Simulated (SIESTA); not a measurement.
Runs of SIESTA 5.4.2 on SbAs. The cell holds a slab with vacuum, 6 atoms: a = 4.065 Å, b = 4.065 Å, c = 23.825 Å, α = 90.00°, β = 90.00°, γ = 120.00°. 

```tsv
potentials or basis	gap on the mesh (eV)	largest force (eV/Å)
PseudoDojo 0.4 standard (PBE files), TZDP (energy shift 0.003 Ry; two zetas on semicore shells)	none	(a)
PseudoDojo 0.4 standard (PBE files), TZP (energy shift 0.003 Ry; two zetas on semicore shells)	none	0.68
PseudoDojo 0.4 standard (PBE files), SZ (energy shift 0.003 Ry)	none	1.85
PseudoDojo 0.4 standard (PBE files), DZP (energy shift 0.003 Ry; two zetas on semicore shells)	none	0.73
PseudoDojo 0.4 standard (PBE files), SZP (energy shift 0.003 Ry)	none	1.36
PseudoDojo 0.4 standard (PBE files), DZDP (energy shift 0.003 Ry; two zetas on semicore shells)	none	0.59
PseudoDojo 0.4 standard (PBE files), DZ (energy shift 0.003 Ry; two zetas on semicore shells)	none	(b)
```

Alike in all rows: task band structure; level PBE; no spin polarisation; cell as given; k mesh 8 × 8 × 1; smearing fermi-dirac 0.05 eV; grid cutoff 500 Ry; energy shift 0.003 Ry.

Fill in the values left out.

(a) 0.54; (b) 0.83.

Caveats: spin-orbit coupling is left out, which moves the levels of the heavy elements; the basis of atomic orbitals isn't converged, which shifts pressures, moduli and gaps; the basis has no polarisation orbitals (some runs).

A k mesh can miss the band edges, and the runs leave out spin-orbit coupling on As, Sb.

A gap of «none» marks a metal or a gap under the smearing width.

Cost: 7 timed runs behind this (PBE band structure; inputs of 6 atoms) took 20 s to 2.2 min of wall time each (median 69 s), on one thread of Arm Neoverse V1. Launch command of the longest: `siesta SbAs.fdf > SbAs.out 2>&1`. The hosts were shared with other jobs, which can slow a run.
